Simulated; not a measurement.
Crystal: GaAs.

```
As Ga
1.0
     3.99359    0.00000    0.00000
    -1.99680    3.45855    0.00000
     0.00000    0.00000    6.58611
As Ga
2 2
Direct
  0.66667 0.33333 0.87402
  0.33333 0.66667 0.37402
  0.66667 0.33333 0.49998
  0.33333 0.66667 0.99998
```

Measurements of this composition are mostly on another form, of space group No. 216.

Base run:

| Property | Result |
| --- | --- |
| Program | unnamed code |
| Functional | r2SCAN |
| Potentials or basis | all-electron LAPW, scalar-relativistic |
| Cutoff | 290 eV (chosen from the basis error) |
| Basis error allowed | 0.002 eV/atom |
| k mesh | 8 × 8 × 4 |
| Occupations | fermi-dirac, width 0.05 eV |
| Spin | no spin polarisation |

Its results: band gap on the k mesh 0.97 eV, direct; pressure 0.1 GPa.

Problem. The run is repeated on the same cell with these changes: functional from r2SCAN to LDA. What comes out?

Solution. Band gap on the k mesh 0.24 eV, direct; pressure -2.3 GPa.

r2SCAN gives the wider gap, since meta-GGAs in the generalised Kohn-Sham scheme recover part of the derivative discontinuity.

Wall-clock times with 4 atoms in the input: LDA band structure, 77 s; r2SCAN band structure, 87 s. They ran on 2 threads of Intel Xeon at 2.5 GHz (Skylake/Cascade Lake). The times give a sense of scale, and aren't a controlled comparison. The hosts were shared, and the program was a development build.
